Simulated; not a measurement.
TiO2 with Bi replacing Ti: field gradients at two levels of theory

Cell: a supercell of TiO2 (anatase type, I4_1/amd) built from an entry of the Crystallography Open Database (COD), with the ions relaxed around the defect (PBE).

```cif
data_structure
_symmetry_space_group_name_H-M 'P 1'
_symmetry_Int_Tables_number 1
_cell_length_a 10.9164
_cell_length_b 10.9164
_cell_length_c 10.9164
_cell_angle_alpha 139.435
_cell_angle_beta 139.435
_cell_angle_gamma 58.713
_cell_volume 545.00
loop_
_atom_site_label
_atom_site_type_symbol
_atom_site_fract_x
_atom_site_fract_y
_atom_site_fract_z
_atom_site_occupancy
Bi1 Bi 0.00000 0.00000 0.00000 1
Ti2 Ti 0.00285 0.99715 0.50000 1
Ti3 Ti 0.00285 0.50285 0.00569 1
Ti4 Ti 0.99727 0.49727 0.50000 1
Ti5 Ti 0.49715 0.99715 0.99431 1
Ti6 Ti 0.50273 0.00273 0.50000 1
Ti7 Ti 0.50000 0.50000 0.00000 1
Ti8 Ti 0.49715 0.50285 0.50000 1
Ti9 Ti 0.38614 0.13303 0.25311 1
Ti10 Ti 0.37537 0.12462 0.74925 1
Ti11 Ti 0.37537 0.62612 0.25075 1
Ti12 Ti 0.37388 0.62463 0.74925 1
Ti13 Ti 0.86697 0.12007 0.25311 1
Ti14 Ti 0.87993 0.13303 0.74689 1
Ti15 Ti 0.87538 0.62463 0.25075 1
Ti16 Ti 0.86697 0.61386 0.74689 1
O17 O 0.12077 0.12077 0.00000 1
O18 O 0.10682 0.10074 0.50114 1
O19 O 0.10682 0.60567 0.00608 1
O20 O 0.10200 0.60200 0.50000 1
O21 O 0.59960 0.10074 0.99392 1
O22 O 0.61872 0.11872 0.50000 1
O23 O 0.60455 0.60455 0.00000 1
O24 O 0.59960 0.60567 0.49886 1
O25 O 0.48425 0.23535 0.24889 1
O26 O 0.47942 0.23037 0.75095 1
O27 O 0.47942 0.72847 0.24905 1
O28 O 0.47700 0.73004 0.74696 1
O29 O 0.96800 0.23976 0.27176 1
O30 O 0.98646 0.23535 0.75111 1
O31 O 0.98308 0.73004 0.25304 1
O32 O 0.96800 0.69625 0.72824 1
O33 O 0.30375 0.03200 0.27176 1
O34 O 0.26996 0.01692 0.74696 1
O35 O 0.26996 0.52300 0.25304 1
O36 O 0.27153 0.52058 0.75095 1
O37 O 0.76465 0.01354 0.24889 1
O38 O 0.76024 0.03200 0.72824 1
O39 O 0.76963 0.52058 0.24905 1
O40 O 0.76465 0.51575 0.75111 1
O41 O 0.39545 0.39545 0.00000 1
O42 O 0.39433 0.40040 0.50114 1
O43 O 0.39433 0.89318 0.99392 1
O44 O 0.39800 0.89800 0.50000 1
O45 O 0.89926 0.40040 0.00608 1
O46 O 0.88128 0.38128 0.50000 1
O47 O 0.87923 0.87923 0.00000 1
O48 O 0.89926 0.89318 0.49886 1
```

Atoms are numbered from 1 in the order listed; like atoms form one site, named after its first atom.

First run. Method: Kohn–Sham DFT, PBE, plane waves and PAW, scalar-relativistic, 420 eV cutoff, Γ-centred 4×4×4 k-points, Fermi–Dirac smearing 0.01 eV, cell charge -1.

```csv
site,atom,V_zz (10²¹ V/m²),η
Bi,1,7.63,0.00
Ti2,2,1.63,0.23
Ti4,4,-8.33,0.47
Ti7,7,1.89,0.00
Ti9,9,-3.02,0.43
O17,17,-2.87,0.29
O18,18,1.97,0.80
O20,20,-2.22,0.73
O22,22,-0.77,0.59
O23,23,2.00,0.61
O25,25,2.72,0.61
O26,26,1.91,0.76
O28,28,-1.33,0.97
O29,29,2.70,0.13
```

Second run. The same atoms and settings, except that the functional is r2SCAN and the cutoff is 500 eV.

Problem. Given the first result, estimate the second.

Solution. 

```csv
site,atom,V_zz,η,change of V_zz
Bi,1,7.67,0.00,+0.04
Ti2,2,1.62,0.21,-0.01
Ti4,4,-8.31,0.47,+0.02
Ti7,7,1.92,0.00,+0.03
Ti9,9,-3.00,0.41,+0.02
O17,17,-2.98,0.19,-0.11
O18,18,2.06,0.90,+0.09
O20,20,-2.34,0.68,-0.12
O22,22,-0.87,0.78,-0.10
O23,23,2.06,0.73,+0.06
O25,25,2.84,0.70,+0.12
O26,26,1.92,0.90,+0.01
O28,28,-1.50,0.85,-0.17
O29,29,2.61,0.06,-0.09
```

The largest change of V_zz is on O28, from -1.33 to -1.50. In per cent, |V_zz| changes by +1 on Bi, -1 to +2 on Ti, -3 to +13 on O (all sites that start above 0.5). Where |V_zz| stays above 0.1, η moves most on O22, from 0.59 to 0.78. The table leaves out 1 of the 15 sites, with |V_zz| up to 1.91; their tensors move by 0.02 at most along any direction. The statements above cover all sites.

The defect repeats with the cell of 48 atoms, so it feels its images: sites between two images don't show the values beside a lone defect, and zeros or small values of η there can come from the images' arrangement. O and Ti carry a gradient in the pure host already, so the values there aren't the defect's effect alone. The relaxation keeps the site symmetry -4m2 of the start, so the impurity can't leave its site; a start off the site could end lower. A uniform background compensates the cell's charge. Spin–orbit coupling is left out, which by the program's warning shifts gradients at and beside heavy atoms such as Bi by some per cent, and by up to a factor of two.
For the first run: With a gap of 0.5 eV on this mesh, small gradients can still move by 0.1 × 10²¹ V/m² or more as the k-mesh gets denser. The cell keeps the host's lattice, where the PBE pressure is 11 GPa (in a charged cell this depends on the convention for the mean potential).
For the second run: With a gap of 0.7 eV on this mesh, small gradients can still move by 0.1 × 10²¹ V/m² or more as the k-mesh gets denser. The cell keeps the host's lattice, where the r2SCAN pressure is 7 GPa (in a charged cell this depends on the convention for the mean potential).

Run times: of two timed runs behind this (inputs of 48 atoms), the shorter took 95 s of wall time and the longer 3.2 min, on 4 threads of Intel Xeon 6975P-C (Granite Rapids). Launch command: `dft run input.yaml --threads 4 --pin off --max-ram 8192MiB --backend cpu --events-out ev --progress --plain --runs-dir out`. The machines were shared with other jobs. The program was a development build.
